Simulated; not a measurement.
Sn2Ir:

```xyz
3
Lattice="0.0000 3.1690 3.1690 3.1690 0.0000 3.1690 3.1690 3.1690 0.0000" Properties=species:S:1:pos:R:3 pbc="T T T"
Ir    0.0000    0.0000    0.0000
Sn    4.7535    4.7535    4.7535
Sn    1.5845    1.5845    1.5845
```

Base run:

* Program: an electronic-structure code
* Functional: r2SCAN
* Potentials or basis: built-in PAW
* Cutoff: 500 eV
* Density cutoff: 2000 eV
* k mesh: 7 × 7 × 7
* Occupations: fermi-dirac, width 0.05 eV
* Spin: no spin polarisation

Its results: band gap on the k mesh none (metal or under the smearing width); pressure 1.6 GPa.

After a change of settings the same cell gave: band gap on the k mesh none (metal or under the smearing width); pressure -2.4 GPa. Which change was it?
A. functional from r2SCAN to PBEsol; cutoff from 500 eV to 420 eV; density cutoff from 2000 eV to 1680 eV
B. functional from r2SCAN to LDA; cutoff from 500 eV to 420 eV; density cutoff from 2000 eV to 1680 eV
C. k mesh from 7 × 7 × 7 to 5 × 5 × 5; spin from no spin polarisation to spin-orbit coupling, no magnetisation; potential files from those of the base run to others of the same set
D. functional from r2SCAN to BLYP; cutoff from 500 eV to 420 eV; density cutoff from 2000 eV to 1680 eV

B.

Caveats: the PAW data sets come from PBE, with cores solved anew for the run's functional, which leaves a small shift of forces and pressure.

Not every run made on this cell is shown here.

Wall-clock times with 3 atoms in the input: LDA band structure, 5.5 s; PBEsol band structure, 5.7 s; BLYP band structure, 5.7 s; r2SCAN band structure, 11 s; r2SCAN band structure with spin-orbit coupling, 1.8 min. They ran on one thread of Intel Xeon at 2.3 GHz. The times give a sense of scale, and aren't a controlled comparison. The hosts were shared with other jobs. The program was a development build.
